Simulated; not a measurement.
Runs of the program on CuO. The typed cell holds 8 atoms: a = 2.900 Å, b = 5.544 Å, c = 5.643 Å, α = 113.11°, β = 101.64°, γ = 92.01°.

```csv
task,level,U,cell,k mesh,cutoff (eV),hubbard projectors,double counting,points for each segment of the path,mesh quality,gap on the mesh (eV),pressure (GPa),relaxed volume (Å³/atom),largest force (eV/Å)
relaxation of cell and atoms,LDA+U,Cu d U = 4.5 eV,relaxed,9 × 5 × 5,420,ortho-atomic (the default),fll (the default),-,not flagged,none,0.0,10.85,-
single point,PBE,-,as given,9 × 5 × 5,600,-,-,-,not flagged,none,55.8,-,16.28
relaxation of cell and atoms,PBEsol+U,Cu d U = 5.3 eV,relaxed,9 × 5 × 5,420,ortho-atomic (the default),fll (the default),-,not flagged,none,0.0,(a),-
single point,PBE,-,as given,3 × 2 × 2,420,-,-,-,coarse,none,56.0,-,16.28
band structure,PBEsol,-,as given,9 × 5 × 5,420,-,-,10,not flagged,none,46.9,-,15.62
single point,PBE,-,as given,9 × 5 × 5,350,-,-,-,not flagged,none,55.9,-,16.28
```

Alike in all rows: potentials or basis built-in PAW; no spin polarisation; smearing fermi-dirac 0.05 eV.

Problem. Estimate the missing entries.

Solution. (a) 11.43.

Caveats: some runs use coarse meshes; the run has no spin polarisation; the pressure on the cell as given is tens of GPa (some runs); semilocal functionals often make such compounds metallic where correlation or magnetic order opens a gap, which also shifts bond lengths (some runs); forces of over 1 eV/Å show positions far from the minimum, so gaps and moduli don't describe the material at rest (some runs); the PAW data sets come from PBE, with cores solved anew for the run's functional, which leaves a small shift of forces and pressure (some runs); the electronic state changed during the relaxation (some runs); the plane-wave basis is chosen anew once the cell has moved, so the energies of steps on either side of that aren't comparable (some runs).

A gap of «none» marks a metal or a gap under the smearing width.

Wall times with 8 atoms in the input: PBE single point (3 runs), 1.5 to 38 s each; PBEsol band structure, 36 s; PBEsol+U cell relaxation, 14 min; LDA+U cell relaxation, 16 min. They ran on 4 threads of Arm Neoverse V1 or Arm Neoverse V2. Launch command: `dft run input.yaml --threads 4 --pin off --max-ram 11264MiB --backend cpu --events-out ev --progress --plain --runs-dir out`. The times give a sense of scale, and aren't a controlled comparison. The hosts were shared, so the times are rough. The program was a development build.
